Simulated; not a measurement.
Before relaxation, (001) slab as cut from the bulk (Ge2Pt, Pnnm (No. 58), (0 0 1) face):

```xyz
27
Lattice="5.8248 0.0000 0.0000 0.0000 6.2730 0.0000 0.0000 0.0000 26.9924" Properties=species:S:1:pos:R:3 pbc="T T T"
Ge    3.8985    5.4722    7.5000
Ge    1.9264    0.8008    7.5000
Pt    2.9124    3.1365    7.5000
Ge    4.8388    2.3357    8.9990
Ge    0.9861    3.9373    8.9990
Pt    0.0000    0.0000    8.9990
Ge    3.8985    5.4722   10.4981
Ge    1.9264    0.8008   10.4981
Pt    2.9124    3.1365   10.4981
Ge    4.8388    2.3357   11.9971
Ge    0.9861    3.9373   11.9971
Pt    0.0000    0.0000   11.9971
Ge    3.8985    5.4722   13.4962
Ge    1.9264    0.8008   13.4962
Pt    2.9124    3.1365   13.4962
Ge    4.8388    2.3357   14.9952
Ge    0.9861    3.9373   14.9952
Pt    0.0000    0.0000   14.9952
Ge    3.8985    5.4722   16.4943
Ge    1.9264    0.8008   16.4943
Pt    2.9124    3.1365   16.4943
Ge    4.8388    2.3357   17.9933
Ge    0.9861    3.9373   17.9933
Pt    0.0000    0.0000   17.9933
Ge    3.8985    5.4722   19.4924
Ge    1.9264    0.8008   19.4924
Pt    2.9124    3.1365   19.4924
```

Theory: DFT PBE, scalar-relativistic, plane waves, PAW. Plane waves to 420 eV, a k mesh through Γ of 6×6×1 on the computed 27-atom cell and Gaussian smearing (0.10 eV); no spin polarisation. The cell repeats along c with a dipole correction in the vacuum.

All atoms are free. The cell is fixed. Force threshold 0.02 eV/Å.

Question: Where does it end?

Answer: The energy falls by 0.384 eV in 6 steps, to:

```yaml
crystal:
  lattice:
    - [5.82482, 0.00000, 0.00000]
    - [0.00000, 6.27297, 0.00000]
    - [0.00000, 0.00000, 26.99239]
  atoms:
    - { symbol: Ge, position: [0.66426, 0.85994, 0.28337] }
    - { symbol: Ge, position: [0.33574, 0.14006, 0.28337] }
    - { symbol: Pt, position: [0.50000, 0.50000, 0.27901] }
    - { symbol: Ge, position: [0.82528, 0.36979, 0.33041] }
    - { symbol: Ge, position: [0.17472, 0.63021, 0.33041] }
    - { symbol: Pt, position: [0.00000, 0.00000, 0.33122] }
    - { symbol: Ge, position: [0.66661, 0.87165, 0.38928] }
    - { symbol: Ge, position: [0.33339, 0.12835, 0.38928] }
    - { symbol: Pt, position: [0.50000, 0.50000, 0.38995] }
    - { symbol: Ge, position: [0.83102, 0.37254, 0.44370] }
    - { symbol: Ge, position: [0.16898, 0.62746, 0.44370] }
    - { symbol: Pt, position: [0.00000, 0.00000, 0.44321] }
    - { symbol: Ge, position: [0.67271, 0.87242, 0.50000] }
    - { symbol: Ge, position: [0.32729, 0.12758, 0.50000] }
    - { symbol: Pt, position: [0.50000, 0.50000, 0.50000] }
    - { symbol: Ge, position: [0.83102, 0.37254, 0.55630] }
    - { symbol: Ge, position: [0.16898, 0.62746, 0.55630] }
    - { symbol: Pt, position: [0.00000, 0.00000, 0.55679] }
    - { symbol: Ge, position: [0.66661, 0.87165, 0.61072] }
    - { symbol: Ge, position: [0.33339, 0.12835, 0.61072] }
    - { symbol: Pt, position: [0.50000, 0.50000, 0.61005] }
    - { symbol: Ge, position: [0.82528, 0.36979, 0.66959] }
    - { symbol: Ge, position: [0.17472, 0.63021, 0.66959] }
    - { symbol: Pt, position: [0.00000, 0.00000, 0.66878] }
    - { symbol: Ge, position: [0.66426, 0.85994, 0.71663] }
    - { symbol: Ge, position: [0.33574, 0.14006, 0.71663] }
    - { symbol: Pt, position: [0.50000, 0.50000, 0.72099] }
```

Spin–orbit coupling is left out, which can shift energies with elements as heavy as these.

Cost: 1 run of about 90 core-minutes, on Arm Neoverse V1 (shared hosts).